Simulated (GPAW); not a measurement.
CuS in GPAW: convergence with plane-wave cutoff (eV)

Crystal: CuS.

```
Cu S
1.0
     3.62300    0.00000    0.00000
    -1.81150    3.13761    0.00000
     0.00000    0.00000    5.32036
Cu S
1 1
Direct
  0.33333 0.66667 0.98421
  0.66667 0.33333 0.89165
```

Measurements of this composition are mostly on another form, of space group No. 194.

| Quantity | Value |
| --- | --- |
| Program | GPAW 26.7.0 |
| Task | convergence study |
| Functional | PBE |
| Potentials or basis | GPAW PAW data sets (gpaw-data 1.2.1) |
| Cutoff | 200 eV |
| Basis | pw |
| k mesh | 7 × 7 × 4 |
| Occupations | fermi-dirac, width 0.05 eV |
| Spin | no spin polarisation |

These are the settings of the first run; the series varies plane-wave cutoff (eV), with any setting tied to it.

Hardware: 1 thread of Arm Neoverse V2, on a shared host.

Task: The values tried are 200, 250, 300, 350, 400, 500, 600, 800, 1000, loosest first. From which on does the largest force stay within 0.005 eV/Å of the tightest run that finished?

Result: From 500 on.

```tsv
plane-wave cutoff (eV)	energy less the tightest run, at zero smearing (meV/atom)	pressure (GPa)	largest force (eV/Å)	SCF cycles	CPU time (s)	peak memory (GiB)
200	1226.07	-34.86	0.275	11	4.6	0.12
250	231.25	-1.68	0.184	11	5.5	0.13
300	177.08	1.58	0.180	11	6.9	0.13
350	148.60	0.62	0.180	11	7.3	0.14
400	93.62	0.32	0.186	11	10	0.14
500	30.39	1.55	0.192	11	12	0.15
600	24.08	1.82	0.192	11	17	0.17
800	6.31	1.70	0.194	11	24	0.19
1000	0.00	1.88	0.194	11	33	0.23
```

Not settled before the last step: the energy (to 1 meV/atom), the pressure (to 0.1 GPa). The tightest run that finished is the yardstick and may itself not be fully converged.

Caveat, for the tightest run too: with these Cu and Au data sets, volumes or pressures lay over 1.5 % or 2 GPa off other programs in two to four cells of ten; this functional lacks dispersion, which binds the layers, so the pressure and a relaxed spacing across them are unreliable; the run has no spin polarisation.
